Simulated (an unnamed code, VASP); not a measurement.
**RbCl in VASP and in the unnamed code**

Contents of INCAR:

```
SYSTEM = RbCl
  PREC = Accurate
  ENCUT = 520
  EDIFF = 1E-7
  ISMEAR = 0
  SIGMA = 0.02
  LREAL = .False.
  LASPH = .True.
  NELM = 60
  ALGO = Normal
  ISIF = 2
  LWAVE = .False.
  LCHARG = .True.
  GGA = PE
  LELF = .True.
  LVHAR = .True.
  NBANDS = 15
```

KPOINTS

```
Automatic mesh
0
Gamma
  6 6 6
  0 0 0
```

POSCAR

```
RbCl
1.0
    3.9987492396      0.0000000000      0.0000000000
    0.0000000000      3.9987492396      0.0000000000
    0.0000000000      0.0000000000      3.9987492396
Rb Cl
1 1
Direct
    0.0000000000      0.0000000000      0.0000000000
    0.5000000000      0.5000000000      0.5000000000
```

Input for the unnamed code:

```yaml
crystal:
  lattice:
    - [3.9987492396, 0.0, 0.0]
    - [0.0, 3.9987492396, 0.0]
    - [0.0, 0.0, 3.9987492396]
  atoms:
    - { symbol: Rb, position: [0.0, 0.0, 0.0] }
    - { symbol: Cl, position: [0.5, 0.5, 0.5] }
basis:
  ecutwfc: 420
kpoints:
  mp_grid: { grid: [6, 6, 6] }
hamiltonian:
  xc: pbe
scf:
  occupations: { method: gaussian, width: 0.02 }
output:
  forces: true
  stress: true
  eigenvalues: true
  write_density: true
  write_potential: true
  elf: true
  volumetric_format: npy
```

Alike in both runs: task single point; functional PBE; k mesh 6 × 6 × 6; occupations gaussian, width 0.02 eV; no spin polarisation.

|  | VASP | unnamed code |
| --- | --- | --- |
| version | VASP 6.6.1 | unnamed code |
| potentials or method | VASP PAW PBE potentials, release 64 (Rb_sv, Cl) | scalar-relativistic, plane waves, PAW |
| plane-wave cutoff (eV) | 520 | 420 |
| valence electrons in the cell | 16 | 16 |

```csv
,VASP,unnamed code,unnamed code less VASP
gap on the k mesh at the Fermi level (eV),4.76,4.76,+0.001
least direct gap on the mesh (eV),4.86,4.86,0.000
pressure (GPa),0.0,0.0,-0.01
```

A k mesh can miss the band edges.

Run times:

- unnamed code: 4 s of wall time on 1 thread (processor not recorded), started by `dft run input.yaml --threads 1 --pin off --max-ram 1331MiB --backend cpu --events-out ev --progress --plain --runs-dir out`.

Each run was timed once on a shared host, so it is rough. A time includes anything else that the run computed. The unnamed code was a development build.
